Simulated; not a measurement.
Wanted: the native input for a run.

```
Task                                : band structure
Functional                          : RPBE
Potentials or basis                 : built-in PAW
Cutoff                              : 420 eV (not typed: the program's choice for these potentials)
k mesh                              : 11 × 11 × 6
Occupations                         : fermi-dirac, width 0.05 eV
Spin                                : no spin polarisation
Path                                : [["G", "M", "K", "G", "A", "L", "H", "A"], ["L", "M"], ["K", "H"]]
Points for each segment of the path : 14
```

The system is MoPt.

```
Pt Mo
1.0
     2.82147    0.00000    0.00000
    -1.41074    2.44347    0.00000
     0.00000    0.00000    4.52709
Pt Mo
1 1
Direct
  0.33333 0.66667 0.50000
  0.66667 0.33333 0.00000
```

The cell comes from a database or a generator and needn't be the stable form of this composition.

One way to write it, as run:

input.yaml

```yaml
crystal:
  lattice:
    - [2.8214747274, 0.0, 0.0]
    - [-1.4107373637, 2.44346879, 0.0]
    - [0.0, 0.0, 4.527088]
  atoms:
    - { symbol: Pt, position: [0.3333333333, 0.6666666667, 0.5] }
    - { symbol: Mo, position: [0.6666666667, 0.3333333333, 0.0] }
hamiltonian:
  xc: rpbe
  pseudopotentials: { kind: paw }
kpoints:
  mp_grid: { grid: [11, 11, 6] }
  band_path:
    path:
      - [[0.0, 0.0, 0.0], [0.5, 0.0, 0.0], [0.3333333333, 0.3333333333, 0.0], [0.0, 0.0, 0.0], [0.0, 0.0, 0.5], [0.5, 0.0, 0.5], [0.3333333333, 0.3333333333, 0.5], [0.0, 0.0, 0.5]]
      - [[0.5, 0.0, 0.5], [0.5, 0.0, 0.0]]
      - [[0.3333333333, 0.3333333333, 0.0], [0.3333333333, 0.3333333333, 0.5]]
    npoints: 14
scf:
  occupations: { method: fermi_dirac, width: 0.05 }
  n_extra_bands: 6
output:
  forces: true
  stress: true
  eigenvalues: true
  fatbands: false
```

Potentials or basis: built-in PAW.

Launch:

```bash
$ dft run input.yaml --threads 2 --pin off --max-ram 5632MiB --backend cpu --events-out ev --progress --plain --runs-dir out
```

It gave:

```json
{
  "Pressure": "1.9 GPa",
  "Band gap on the k mesh": "none (metal or under the smearing width)"
}
```

Caveat: spin-orbit coupling is left out, which moves the levels of the heavy elements; the PAW data sets come from PBE, with cores solved anew for the run's functional, which leaves a small shift of forces and pressure.

Wall time 6.9 s on 2 threads of Intel(R) Xeon(R) Processor @ 2.50GHz (Skylake/Cascade Lake), with other jobs on the host, peak memory 0.37 GiB.
